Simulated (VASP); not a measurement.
Set up this calculation in VASP 6.6.1, as the native input.

| Property | Result |
| --- | --- |
| Task | density of states |
| Functional | PBE |
| Potentials or basis | VASP PAW PBE potentials, release 64 (Ta_pv, Al) |
| Cutoff | 520 eV |
| k mesh | 16 × 16 × 16 |
| Occupations | gaussian, width 0.1 eV |
| Spin | no spin polarisation |
| Dipole correction | no |
| k mesh for the DOS | 24 × 24 × 24 |
| Occupations for the DOS | tetrahedron |
| Further INCAR settings | ALGO = Fast; EDIFF = 1e-07 |

The system is TaAl3.

```
Ta Al
1.0
    -1.92959    1.92959    4.28247
     1.92959   -1.92959    4.28247
     1.92959    1.92959   -4.28247
Ta Al
1 3
Cartesian
  0.0000 0.0000 4.2825
  0.0000 0.0000 0.0000
  0.0000 1.9296 2.1412
  1.9296 0.0000 2.1412
```

The input as run:

POSCAR

```
TaAl3
1.0
   -1.9295863053      1.9295863053      4.2824650190
    1.9295863053     -1.9295863053      4.2824650190
    1.9295863053      1.9295863053     -4.2824650190
Ta Al
1 3
Direct
    0.5000000000      0.5000000000      0.0000000000
    0.0000000000      0.0000000000      0.0000000000
    0.7500000000      0.2500000000      0.5000000000
    0.2500000000      0.7500000000      0.5000000000
```

INCAR.step1

```
SYSTEM = TaAl3
PREC = Accurate
ENCUT = 520
EDIFF = 1E-7
ISMEAR = 0
SIGMA = 0.1
LREAL = .False.
LASPH = .True.
NELM = 60
ALGO = Fast
ISIF = 2
LWAVE = .False.
LCHARG = .True.
LMAXMIX = 4
GGA = PE
NBANDS = 18
```

KPOINTS.step1

```
regular mesh
0
Gamma
  16 16 16
  0 0 0
```

INCAR.step2

```
SYSTEM = TaAl3
PREC = Accurate
ENCUT = 520
EDIFF = 1E-7
ISMEAR = -5
SIGMA = 0.1
LREAL = .False.
LASPH = .True.
NELM = 60
ALGO = Fast
ISIF = 2
LWAVE = .False.
LCHARG = .False.
LMAXMIX = 4
GGA = PE
LORBIT = 10
NEDOS = 1001
ICHARG = 11
```

KPOINTS.step2

```
regular mesh
0
Gamma
  24 24 24
  0 0 0
```

Potentials or basis: VASP PAW PBE potentials, release 64 (Ta_pv, Al).

Command:

```bash
$ cat potpaw_PBE.64/Ta_pv/POTCAR potpaw_PBE.64/Al/POTCAR > POTCAR
$ cp INCAR.step1 INCAR
$ cp KPOINTS.step1 KPOINTS
$ mpirun -np 1 vasp_std > vasp.out
$ cp INCAR.step2 INCAR
$ cp KPOINTS.step2 KPOINTS
$ mpirun -np 1 vasp_std > vasp.out
```

Results of the run:

```
Valence electrons inside the program's atomic spheres : Ta 8.92; Al 0.82, 0.80
```

Run time: 24 min on 1 thread of Intel(R) Xeon(R) Platinum 8375C CPU @ 2.90GHz (Ice Lake), with other jobs on the host, peak memory 1 GiB.
